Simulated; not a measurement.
Computed properties of LaSiRu

```
CELL_PARAMETERS angstrom
4.21100 0.00000 0.00000
0.00000 4.21100 0.00000
0.00000 0.00000 7.07800
ATOMIC_POSITIONS crystal
La 0.50000 0.00000 0.67900
La 0.00000 0.50000 0.32100
Si 0.50000 0.00000 0.17500
Si 0.00000 0.50000 0.82500
Ru 0.00000 0.00000 0.00000
Ru 0.50000 0.50000 0.00000
```

Atom numbers follow the list: La1, La2, Si3, Si4, Ru5, Ru6.

The cell is COD entry 1536459, as deposited and not checked against the literature; nothing was relaxed.

Spin–orbit coupling is left out, though it moves levels of the heavy atoms by tenths of an eV or more.

All numbers are computed: DFT, PBE, all-electron LAPW, scalar-relativistic; DFT, PBE, PAW with the program's default frozen-core files, scalar-relativistic.

For LAPW: a Γ-centred 8×8×5 k mesh, Fermi–Dirac smearing of 0.08 eV, basis error target 1 meV/atom, no spin polarisation. PAW takes a cutoff of 420 eV at this cell. The runs share mesh, smearing and spin set-up. Values come from LAPW unless marked.

* Pressure at this cell: 19.2 kbar
* Band gap: none: bands cross the Fermi level, a metal
* Stress xx, yy, zz (compression positive): 2.60, 2.60, 0.56 GPa
* Largest force: 0.0156 Ry/bohr on Si3
* Density of states at the Fermi level (0.2 eV bin): 5.22 states/eV per cell
* Löwdin charges (with 0.29 e of the cell spilling out of the atomic basis, so their sizes and signs hang on that basis): La1 0.13, Si3 -0.09, Ru5 0.10 e
* Bader charges (from the PAW run): La1 +1.15, Si3 -0.29, Ru5 -0.86 e
* Volume per atom: 141.2 bohr³

Cost: of two timed runs behind this (inputs of 6 atoms), the shorter took 54 s of wall time and the longer 2.4 min, on 2 threads (processor not recorded). Launch command: `dft run input.yaml --threads 2 --pin off --max-ram 6144MiB --backend cpu --events-out ev --progress --plain --runs-dir out`. The program was a development build.
